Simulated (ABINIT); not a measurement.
InP in ABINIT: the effect of functional

The system is InP.

```xyz
4
Lattice="4.1681 0.0000 0.0000 -2.0841 3.6097 0.0000 0.0000 0.0000 6.8400" Properties=species:S:1:pos:R:3 pbc="T T T"
In    0.0000    2.4065    0.0013
In    2.0841    1.2032    3.4213
P     0.0000    2.4065    2.5637
P     2.0841    1.2032    5.9837
```

Measurements of this composition are mostly on another form, of space group No. 216.

Alike in all runs:

* Program: ABINIT 10.8.3 (patched build)
* Task: single point
* Potentials or basis: JTH PAW PBE v2.0
* Cutoff: 707 eV
* k mesh: 7 × 7 × 4
* Occupations: fermi-dirac, width 0.05 eV
* Spin: no spin polarisation

```csv
functional,gap on the mesh (eV),pressure (GPa)
PBE,0.64,1.4
LDA,0.41,-2.8
PBEsol,0.54,-1.2
RPBE,0.77,3.2
BLYP,?,?
AM05,0.63,-0.9
r2SCAN,1.08,-0.2
SCAN,0.96,-0.6
revPBE,0.74,2.7
PW91,0.59,1.3
WC,0.51,-1.1
```

Question: What does the run with functional BLYP give?

Answer: gap on the mesh 0.52 eV; pressure 4.8 GPa.

Caveats: spin-orbit coupling is left out, which moves the levels of the heavy elements; the PAW data sets were made with another functional, which shifts forces and pressure a little (some runs).

Run times: 11 timed runs behind this (inputs of 4 atoms) needed 91 s to 4.3 min of wall time each (median 95 s), on one thread of Arm Neoverse V1. Of these: LDA single point, 91 s; WC single point, 95 s; AM05 single point, 1.7 min; r2SCAN single point, 4.3 min. This isn't a like-for-like benchmark. The hosts were shared with other jobs, which can slow a run.
